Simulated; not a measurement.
**Stress against strain in SnS$_{2}$**

```yaml
crystal:
  lattice:
    - [3.59830, 0.00000, 0.00000]
    - [-1.79915, 3.11622, 0.00000]
    - [0.00000, 0.00000, 5.49400]
  atoms:
    - { symbol: Sn, position: [0.00000, 0.00000, 0.00000] }
    - { symbol: S, position: [0.66667, 0.33333, 0.26390] }
    - { symbol: S, position: [0.33333, 0.66667, 0.73610] }
```

Atoms are numbered in the order listed.

The geometry is COD entry 7038081, unchecked; take it as a test cell.

Spin–orbit coupling is left out, though it moves levels of the heavy atoms by tenths of an eV or more.

The calculation used an electronic-structure code, DFT, PBEsol, all-electron LAPW, scalar-relativistic.

Numerical set-up: a Γ-centred 10×10×6 k mesh, Fermi–Dirac smearing of 0.01 eV, basis error target 1 meV/atom, no spin polarisation.

The strain is applied along the Cartesian axes of the cell as listed (the other components stay zero). Fractional coordinates are held (clamped ions).

σ is the change of stress from the unstrained cell, whose pressure is 5.56 GPa (positive in compression); in σ tension is positive, so slopes are stress–strain coefficients at that pressure.

Only quantities that a quadratic follows smoothly over the whole series are listed; rougher ones are left out.

```tsv
εzz	σzz (GPa)	σxx (GPa)
-0.0300	-4.77	-2.78
-0.0200	-3.15	-1.78
0.0000	0.00	0.00
0.0100	1.52	0.80
0.0200	3.00	1.53
0.0300	4.45	2.21
```

Task: Fit the series and read off the stiffness at zero strain.

Result: Least-squares fits y = p0 + p1 x + p2 x² to the rows give σzz (GPa): p1 = 154, p2 = -180; σxx (GPa): p1 = 83, p2 = -320. So C33 = 154 GPa and C13 = 83 GPa, for these axes.

Task: One run, at εzz = -0.0100, is withheld. Predict its row.

Result: The fits give -1.56, -0.86; the run gave -1.56, -0.86.

Time and hardware: 7 timed runs behind this (inputs of 3 atoms) took 26 to 50 s of wall time each (median 26 s), on one thread of Arm Neoverse V2. Launch command: `dft run input.yaml --threads 1 --pin off --max-ram 6144MiB --backend cpu --events-out ev --progress --plain --runs-dir out`. The hosts were shared with other jobs. The program was a development build.
